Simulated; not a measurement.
The cell is COD entry 1542171, as deposited and not checked against the literature; nothing was relaxed.

Input and log of a run on EuBrO: DFT, PBE, all-electron LAPW, scalar-relativistic.

```yaml
crystal:
  lattice:
    - [3.924, 0.0, 0.0]
    - [0.0, 3.924, 0.0]
    - [0.0, 0.0, 8.015]
  atoms:
    - { symbol: Eu, position: [0.0, 0.5, 0.145], spin: 7.0 }
    - { symbol: Eu, position: [0.5, 0.0, 0.855], spin: 7.0 }
    - { symbol: Br, position: [0.0, 0.5, 0.66] }
    - { symbol: Br, position: [0.5, 0.0, 0.34] }
    - { symbol: O, position: [0.0, 0.0, 0.0] }
    - { symbol: O, position: [0.5, 0.5, 0.0] }
magnetization:
  spin_polarized: true
kpoints:
  mp_grid: { grid: [8, 8, 4] }
  band_path:
    path:
      - [0.0, 0.0, 0.0]
      - [0.0, 0.5, 0.0]
      - [0.5, 0.5, 0.0]
      - [0.0, 0.0, 0.0]
      - [0.0, 0.0, 0.5]
      - [0.0, 0.5, 0.5]
      - [0.5, 0.5, 0.5]
      - [0.0, 0.0, 0.5]
      - [0.0, 0.5, 0.0]
    npoints: 8
scf:
  occupations: { method: fermi_dirac, width: 0.08 }
hamiltonian:
  xc: pbe
  pseudopotentials: { kind: all_electron, lapw: { basis_error: 0.0005 } }
output:
  forces: true
  stress: true
  eigenvalues: true
  fatbands: true
  populations: true
  dos: { projected: true, de: 0.2, e_range: [-14, 8] }
```

What the program printed:

```
Eu: projections on atomic orbitals take those of the free atom 1s2 2s2 2p6 3s2 3p6 3d10 4s2 4p6 4d10 4f7 5s2 5p6 5d0 6s2, of charge +0.00 (hamiltonian.pseudopotentials.projection_atoms)
Br: projections on atomic orbitals take those of the free atom 1s2 2s2 2p6 3s2 3p6 3d10 4s2 4p5, of charge +0.00 (hamiltonian.pseudopotentials.projection_atoms)
O: projections on atomic orbitals take those of the free atom 1s2 2s2 2p4, of charge +0.00 (hamiltonian.pseudopotentials.projection_atoms)
LAPW: plane waves up to 10.092 Å⁻¹, error target 5.0e-4 eV per atom; small_component_spin mean_spin; O in spheres of 0.969 Å, 8 of its electrons in bands, Dirac shells []; Br in spheres of 1.312 Å, 25 of its electrons in bands, Dirac shells []; Eu in spheres of 1.312 Å, 35 of its electrons in bands, Dirac shells []
Engine: dft
Pseudopotentials: kind: all_electron
Pseudopotential: Eu, LAPW, valence charge 35, Koelling and Harmon's equation, gaussian nucleus
Pseudopotential: Br, LAPW, valence charge 25, Koelling and Harmon's equation, gaussian nucleus
Pseudopotential: O, LAPW, valence charge 8, Koelling and Harmon's equation, gaussian nucleus
Functional definition: PBE
  parameter kappa = 0.804
  parameter beta = 0.06672455060314922
  exchange = pbe_x(kappa = kappa, mu = beta*pi^2/3)
  correlation = pbe_c(beta = beta)
Crystal: 6 atoms, lattice volume = 123.413 Å³
Basis set: ecut = 388.03340613616797 eV, 2121 PW (Γ), exchange–correlation at level 2
Bands: 90, of which v1, the nominal top of the filled ones, is band 68 counted from 1 (67 counted from 0)
Symmetry: 16 space group operations
Space group: P4/nmm (ITA 129), of the structure as read, at distance tolerance 5.0e-5 Å
Magnetic group: BNS 129.411 (UNI 1071), of the structure as read, at distance tolerance 5.0e-5 Å
k-points: 45 of 256
Non-local potential: Eu, projectors of the file, none
Non-local potential: Br, projectors of the file, none
Non-local potential: O, projectors of the file, none
Initial density: superposition of atomic densities (chi_scale 0.1, normalization cell)
Starting moments: Σ|m| = 14 μB on 2 of 6 sites
Initial wavefunctions: plane waves of lowest kinetic energy (no species holds an atomic orbital)
Functional: x = pbe(κ = 0.804, μ = 0.2195149727645171), c = pbe(β = 0.06672455060314922)
iter 1 solved again at ethr=1.71e-2 eV; its pass at ethr=1.00e-1 eV (dr2=2.32e1 eV) is discarded
SCF iter   1: F=—  HF=-736103.902888 eV  |F-HF|=—  |Δ(HF+E_count)|=         —  Δρ=4.33e-2 (↑4.33e-2 ↓4.14e-2)  dr2=2.32e1  dr2_m=8.34e-2  M=12.574 μB ∫|m|=13.683 μB  β_m=0.30  ethr=1.71e-2  ⟨swp⟩=2.0  Hψ=49559  notcnv=0
Mixer restart at iter 1: flushing history
preconditioner: auto → Kerker (q_TF=auto, 2.773 Å⁻¹)  [metal: Δε(μ)=0.006 eV  Ē_g=13.901 eV  σ=0.080 eV  W_gap=0.02  n_scr=46 (ndim 8)  ℏωp=25.0 eV  f_vac=0.130  D(μ)=11.96/eV (n_scr^D=150)]
spin=Collinear: Kerker preconditioning applied to the charge; magnetization (m = ρ↑ − ρ↓) channel mixes plain (no charge-response kernel on spin).
SCF iter   2: F=—  HF=-736099.226520 eV  |F-HF|=—  |Δ(HF+E_count)|=    4.68e0  Δρ=2.30e-2 (↑2.21e-2 ↓2.30e-2)  dr2=9.25e0  dr2_m=6.98e-2  M=12.229 μB ∫|m|=13.663 μB  β_m=0.36  ethr=1.71e-2  ⟨swp⟩=2.0  Hψ=21242  notcnv=0
SCF iter   3: F=—  HF=-736098.969187 eV  |F-HF|=—  |Δ(HF+E_count)|=   2.57e-1  Δρ=1.45e-2 (↑1.13e-2 ↓1.45e-2)  dr2=3.43e0  dr2_m=3.89e-2  M=12.034 μB ∫|m|=13.525 μB  β_m=0.68  ethr=6.80e-3  ⟨swp⟩=2.0  Hψ=23077  notcnv=0
SCF iter   4: F=—  HF=-736099.551724 eV  |F-HF|=—  |Δ(HF+E_count)|=   5.83e-1  Δρ=6.13e-3 (↑6.13e-3 ↓4.21e-3)  dr2=1.00e0  dr2_m=4.36e-3  M=12.007 μB ∫|m|=13.381 μB  β_m=0.57  ethr=2.52e-3  ⟨swp⟩=2.0  Hψ=24193  notcnv=0
SCF iter   5: F=—  HF=-736099.347169 eV  |F-HF|=—  |Δ(HF+E_count)|=         —  Δρ=5.05e-3 (↑5.05e-3 ↓3.33e-3)  dr2=3.73e-1  dr2_m=4.36e-3  M=12.000 μB ∫|m|=13.101 μB  β_m=0.62  ethr=7.35e-4  ⟨swp⟩=2.0  Hψ=24177  notcnv=0
the basis was enlarged: its passes take 6.0 MiB over the memory plan, 2 of 2 planned eigensolver slots
SCF iter   6: F=—  HF=-736099.329517 eV  |F-HF|=—  |Δ(HF+E_count)|=   1.77e-2  Δρ=2.60e-3 (↑2.60e-3 ↓2.55e-3)  dr2=8.18e-2  dr2_m=1.34e-3  M=12.000 μB ∫|m|=13.057 μB  β_m=0.75  ethr=2.75e-4  ⟨swp⟩=2.0  Hψ=24135  notcnv=0
SCF iter   7: F=—  HF=-736099.327969 eV  |F-HF|=—  |Δ(HF+E_count)|=         —  Δρ=1.04e-3 (↑1.00e-3 ↓1.04e-3)  dr2=2.08e-2  dr2_m=2.06e-4  M=12.000 μB ∫|m|=13.010 μB  β_m=0.75  ethr=6.01e-5  ⟨swp⟩=2.0  Hψ=22825  notcnv=0
Mixer restart at iter 7: flushing history
SCF iter   8: F=—  HF=-736099.333220 eV  |F-HF|=—  |Δ(HF+E_count)|=   5.25e-3  Δρ=7.58e-4 (↑7.35e-4 ↓7.58e-4)  dr2=1.27e-2  dr2_m=1.04e-5  M=12.000 μB ∫|m|=13.009 μB  β_m=0.74  ethr=1.53e-5  ⟨swp⟩=2.0  Hψ=22771  notcnv=0
SCF iter   9: F=—  HF=-736099.333581 eV  |F-HF|=—  |Δ(HF+E_count)|=   3.61e-4  Δρ=6.43e-4 (↑6.43e-4 ↓5.18e-4)  dr2=1.10e-2  dr2_m=4.58e-5  M=12.000 μB ∫|m|=13.035 μB  β_m=0.58  ethr=9.31e-6  ⟨swp⟩=2.0  Hψ=22749  notcnv=0
SCF iter  10: F=—  HF=-736099.333987 eV  |F-HF|=—  |Δ(HF+E_count)|=   4.05e-4  Δρ=3.26e-4 (↑3.17e-4 ↓3.26e-4)  dr2=5.13e-3  dr2_m=4.44e-6  M=12.000 μB ∫|m|=13.035 μB  β_m=0.62  ethr=8.10e-6  ⟨swp⟩=2.0  Hψ=22391  notcnv=0
SCF iter  11: F=—  HF=-736099.333431 eV  |F-HF|=—  |Δ(HF+E_count)|=   5.56e-4  Δρ=2.25e-4 (↑1.86e-4 ↓2.25e-4)  dr2=1.45e-3  dr2_m=1.40e-5  M=12.000 μB ∫|m|=13.047 μB  β_m=0.78  ethr=3.77e-6  ⟨swp⟩=2.0  Hψ=22804  notcnv=0
SCF iter  12: F=—  HF=-736099.333275 eV  |F-HF|=—  |Δ(HF+E_count)|=   1.57e-4  Δρ=1.28e-4 (↑1.28e-4 ↓8.59e-5)  dr2=1.63e-4  dr2_m=3.63e-6  M=12.000 μB ∫|m|=13.042 μB  β_m=0.89  ethr=1.07e-6  ⟨swp⟩=2.0  Hψ=22775  notcnv=0
SCF iter  13: F=—  HF=-736099.333369 eV  |F-HF|=—  |Δ(HF+E_count)|=   9.46e-5  Δρ=6.90e-5 (↑6.90e-5 ↓3.16e-5)  dr2=2.56e-5  dr2_m=1.13e-6  M=12.000 μB ∫|m|=13.038 μB  β_m=0.86  ethr=1.20e-7  ⟨swp⟩=2.0  Hψ=22770  notcnv=0
SCF iter  14: F=—  HF=-736099.333383 eV  |F-HF|=—  |Δ(HF+E_count)|=   1.36e-5  Δρ=3.27e-5 (↑3.27e-5 ↓1.86e-5)  dr2=7.37e-6  dr2_m=1.23e-7  M=12.000 μB ∫|m|=13.037 μB  β_m=0.91  ethr=1.88e-8  ⟨swp⟩=2.0  Hψ=22772  notcnv=0
SCF iter  15: F=—  HF=-736099.333384 eV  |F-HF|=—  |Δ(HF+E_count)|=   1.34e-6  Δρ=1.05e-5 (↑1.01e-5 ↓1.05e-5)  dr2=8.26e-7  dr2_m=1.89e-9  M=12.000 μB ∫|m|=13.036 μB  β_m=0.84  ethr=5.42e-9  ⟨swp⟩=2.9  Hψ=23162  notcnv=0
SCF iter  16: F=—  HF=-736099.333384 eV  |F-HF|=—  |Δ(HF+E_count)|=   2.14e-8  Δρ=5.85e-6 (↑5.70e-6 ↓5.85e-6)  dr2=3.09e-7  dr2_m=3.07e-9  M=12.000 μB ∫|m|=13.036 μB  β_m=0.82  ethr=6.07e-10  ⟨swp⟩=2.8  Hψ=22884  notcnv=0
SCF iter  17: F=—  HF=-736099.333384 eV  |F-HF|=—  |Δ(HF+E_count)|=   4.16e-8  Δρ=2.04e-6 (↑1.91e-6 ↓2.04e-6)  dr2=3.83e-8  dr2_m=3.10e-10  M=12.000 μB ∫|m|=13.036 μB  β_m=0.87  ethr=2.28e-10  ⟨swp⟩=2.3  Hψ=22808  notcnv=0
SCF iter  18: F=-736099.333384 eV  HF=-736099.333384 eV  |F-HF|=8.96e-9  |Δ(HF+E_count)|=   4.66e-9  Δρ=8.56e-7 (↑8.56e-7 ↓6.55e-7)  dr2=4.89e-9  dr2_m=1.20e-10  M=12.000 μB ∫|m|=13.036 μB  ethr=2.90e-11 (applied; sched 2.82e-11)  ⟨swp⟩=2.9  Hψ=22896  notcnv=0
SCF 1 converged in 18 iterations: F = -736099.333384 eV  dr2 = 4.89e-9
NSCF: frozen V_eff on 65 k-points
SCF converged after 18 iterations
Magnetization: 12.0002 μB (74.0001 up, 61.9999 down)
Absolute magnetization: 13.0359 μB (∫|ρ↑−ρ↓|)
Spin contamination: 0.3115 ħ² per cell (⟨S²⟩ above its minimum at these occupations)
Per-site moments (μB) at R_I (Å): [(6.173979254046639, 1.3115207353610774), (6.173979254046639, 1.3115207353610774), (-0.05481588553027095, 1.3115207353610774), (-0.05481588553027095, 1.3115207353610774), (-0.19396494184149082, 0.9688508518259981), (-0.19396494184149082, 0.9688508518259981)]
Free energy (F): -736099.333384 eV
Harris-Foulkes:  -736099.333384 eV  (|F-HF|=8.96e-9)
Internal energy: -736099.118584 eV  (E = F + TS)
E sigma→0 (E₀):  -736099.225984 eV
Entropy (-TS):   -0.214800 eV (-35.800 meV/atom)
Fermi energy:    10.339907 eV
--- Per-component energies (eV) ---
  E_band       = -12307.483929
  E_kinetic    = 789291.576816
  E_xc         = -18726.752292
  E_electrostatic = -1506663.943108  (all electrons and nuclei)
  E_smearing   = -0.214800  (= −TS)
  E_closure    = 0.000000  (closes the sum)
  E_atoms      = -736050.890709  (free atoms, spherical and without spin; not in F)
  Σ components = -736099.333384   (vs F -736099.333384, Δ=0.00e0)
  Basis errors (estimates in eV, not in F): energy 1.8e-4 per atom: plane waves 1.6e-4 (8.2e-5 summed), levels above the bands 4.4e-57, relativity 5.6e-8, radial functions 2.5e-5, core shells 3.8e-9; eigenvalues (radial functions only) 4.0e-6; not estimated: angular momenta, meshes, grids; target (lapw.basis_error) 5.0e-4; muffin-tin radii O 0.969 Å, Br 1.312 Å, Eu 1.312 Å
--- Forces (eV/Å), atoms counted from 1 ---
  atom   1  Eu     0.00000000     0.00000000     0.37213701
  atom   2  Eu    -0.00000000     0.00000000    -0.37213701
  atom   3  Br     0.00000000     0.00000000    -0.15649206
  atom   4  Br    -0.00000000     0.00000000     0.15649206
  atom   5  O      0.00000000     0.00000000     0.00000000
  atom   6  O     -0.00000000     0.00000000    -0.00000000
  max |Σ_I F_I| component: 2.78e-17 eV/Å
--- Stress (GPa, compression-positive) ---
        3.138949       0.000000      -0.000000
        0.000000       3.138949      -0.000000
       -0.000000      -0.000000       3.588245
  P = ⅓ Tr σ = 3.2887 GPa (32.887 kbar)
--- Band table (eV; the first three rows and the last of 90) ---
  k-point 0 ↑: bands = ["-494.0520", "-494.0520", "-335.1670", "-335.1670", "-246.4809", "-246.4809", "-246.4809", "-246.4809", "-246.3947", "-246.3947", "-220.4320", "-220.4320", "-155.8531", "-155.8531", "-155.8531", "-155.8531", "-155.8362", "-155.8362", "-122.9903", "-122.9903", "-122.9887", "-122.9887", "-122.9297", "-122.9297", "-122.9297", "-122.9297", "-122.9162", "-122.9162", "-49.1529", "-49.1529", "-49.1516", "-49.1515", "-49.1392", "-49.1392", "-49.1391", "-49.1391", "-49.1346", "-49.1346", "-30.1714", "-30.0951", "-9.8779", "-8.8009", "-8.8009", "-8.5842", "-8.5184", "-8.5184", "-6.1813", "-5.3980", "-3.3944", "-3.1665", "6.3746", "7.0156", "7.0156", "7.1830", "7.7496", "8.2739", "8.2739", "8.8089", "8.8089", "9.5675", "9.5675", "9.5988", "9.7404", "9.8495", "9.8757", "9.8757", "9.9235", "9.9235", "9.9333", "9.9333", "9.9495", "9.9663", "10.0536", "10.3875", "10.4449", "10.4449", "14.4894", "14.7776", "15.0531", "15.2981", "16.5061", "16.8040", "17.2210", "18.3397", "18.4503", "18.4503", "18.9893", "18.9893", "19.6779", "20.0058"]
  k-point 1 ↑: bands = ["-494.0520", "-494.0520", "-335.1670", "-335.1670", "-246.4809", "-246.4809", "-246.4809", "-246.4809", "-246.3947", "-246.3947", "-220.4320", "-220.4320", "-155.8531", "-155.8531", "-155.8531", "-155.8531", "-155.8362", "-155.8362", "-122.9903", "-122.9903", "-122.9887", "-122.9887", "-122.9297", "-122.9297", "-122.9297", "-122.9297", "-122.9162", "-122.9162", "-49.1529", "-49.1529", "-49.1516", "-49.1515", "-49.1392", "-49.1392", "-49.1391", "-49.1391", "-49.1346", "-49.1346", "-30.1714", "-30.0951", "-9.8771", "-8.8009", "-8.8009", "-8.5870", "-8.5184", "-8.5184", "-6.1813", "-5.3866", "-3.4583", "-3.1101", "6.2189", "7.0188", "7.0188", "7.1824", "8.1157", "8.2072", "8.2072", "8.9582", "8.9582", "9.4026", "9.4730", "9.4730", "9.7405", "9.8493", "9.8718", "9.8718", "9.8934", "9.8934", "9.9480", "9.9676", "9.9782", "9.9782", "10.0655", "10.2746", "10.4392", "10.4392", "14.6592", "15.0363", "15.1496", "15.3028", "16.5819", "16.7934", "16.9479", "17.9263", "18.4971", "18.4971", "18.9554", "18.9554", "19.0880", "20.3857"]
  k-point 2 ↑: bands = ["-494.0520", "-494.0520", "-335.1670", "-335.1670", "-246.4809", "-246.4809", "-246.4809", "-246.4809", "-246.3947", "-246.3947", "-220.4320", "-220.4320", "-155.8531", "-155.8531", "-155.8531", "-155.8531", "-155.8362", "-155.8362", "-122.9903", "-122.9903", "-122.9887", "-122.9887", "-122.9297", "-122.9297", "-122.9297", "-122.9297", "-122.9162", "-122.9162", "-49.1529", "-49.1529", "-49.1516", "-49.1515", "-49.1392", "-49.1392", "-49.1391", "-49.1391", "-49.1346", "-49.1346", "-30.1714", "-30.0951", "-9.8763", "-8.8008", "-8.8008", "-8.5898", "-8.5185", "-8.5185", "-6.1813", "-5.3750", "-3.5068", "-3.0692", "6.0978", "7.0220", "7.0220", "7.1817", "8.1556", "8.1556", "8.7563", "8.8762", "9.2270", "9.2270", "9.2444", "9.2444", "9.7405", "9.8492", "9.8677", "9.8677", "9.8866", "9.8866", "9.9467", "9.9688", "9.9992", "9.9992", "10.0838", "10.1837", "10.4336", "10.4336", "15.0091", "15.1028", "15.2693", "15.3076", "16.6815", "16.7828", "17.0916", "17.1136", "18.5553", "18.5553", "18.5955", "18.9097", "18.9097", "20.8087"]
  k-point 44 ↓: bands = ["-494.1947", "-494.1947", "-329.9650", "-329.9650", "-241.3212", "-241.3212", "-241.3212", "-241.3212", "-241.1684", "-241.1684", "-220.4377", "-220.4377", "-155.8591", "-155.8591", "-155.8591", "-155.8591", "-155.8435", "-155.8435", "-117.9700", "-117.9700", "-117.8129", "-117.8129", "-117.8129", "-117.8129", "-117.7507", "-117.7507", "-117.6691", "-117.6691", "-49.1605", "-49.1605", "-49.1590", "-49.1590", "-49.1479", "-49.1479", "-49.1478", "-49.1478", "-49.1436", "-49.1436", "-27.3417", "-27.3417", "-9.1513", "-9.1513", "-6.7902", "-6.7902", "-6.7562", "-6.7562", "-3.8707", "-3.8707", "-3.1505", "-3.1505", "6.5253", "6.5253", "7.3922", "7.3922", "8.2218", "8.2218", "8.4755", "8.4755", "8.6117", "8.6117", "9.0244", "9.0244", "14.2298", "14.2298", "14.3257", "14.3257", "14.3545", "14.3545", "14.4550", "14.4550", "14.4697", "14.4697", "14.5387", "14.5387", "14.6219", "14.6219", "16.0567", "16.0567", "16.8560", "16.8560", "17.3115", "17.3115", "17.6265", "17.6265", "19.3968", "19.3968", "20.2303", "20.2303", "20.5561", "20.5561"]
--- Löwdin populations: 6 sites ---
  site symbol       q [e]    m [muB]
     0     Eu     62.3482     6.2567
     1     Eu     62.3482     6.2567
     2     Br     35.1234    -0.0641
     3     Br     35.1234    -0.0641
     4      O      8.4507    -0.2205
     5      O      8.4507    -0.2205
  spilling = 0.000733 (of n_electrons = 212.000000)
```

Semilocal functionals without a Hubbard term describe localised f shells poorly; where the shell is localised, the real material differs.

The magnetic state is the one reached from the start moments; no search over orders was made, so it needn't be the ground state.

Cost: the run behind this (6 atoms in its input) took 10 min of wall time on 2 threads (processor not recorded). The program was a development build.
